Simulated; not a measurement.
FeO: the effect of functional

The system is FeO.

```
Fe O
1.0
     2.68236   -1.52443    0.00000
     2.68236    1.52443    0.00000
    -0.23431    0.00000    5.26945
Fe O
2 2
Direct
  0.00000 0.00000 0.50000
  0.00000 0.00000 0.00000
  0.33547 0.33547 0.74430
  0.66453 0.66453 0.25570
```

The cell comes from a database or a generator and needn't be the stable form of this composition.

Alike in all runs:

| Item | Value |
| --- | --- |
| Program | unnamed code |
| Task | band structure |
| Potentials or basis | all-electron LAPW, scalar-relativistic |
| Cutoff | 319 eV |
| Basis error allowed | 0.002 eV/atom |
| k mesh | 10 × 10 × 5 |
| Occupations | fermi-dirac, width 0.05 eV |
| Spin | collinear spin, ferromagnetic start |
| Starting moments | [3.0, 3.0, 0.0, 0.0] μB |

**Question.** One run gave: pressure -20.8 GPa; moment 0.06 μB. Which functional did it use?
A. PBEsol
B. r2SCAN
C. LDA

**Answer.** A.

```csv
functional,pressure (GPa),moment (μB)
PBEsol,-20.8,0.06
LDA,-27.6,0.05
r2SCAN,-13.7,8.00
```

Caveats: only a ferromagnetic start was run, and an antiferromagnetic order may lie lower in energy (some runs).

Not every run made on this cell is shown here.

Wall-clock times with 4 atoms in the input: LDA band structure, 56 s; PBEsol band structure, 58 s; r2SCAN band structure, 3.6 min. They ran on 4 threads of Arm Neoverse V2. Each time covers all that its run computed. The hosts were shared, so the times are rough. The program was a development build.
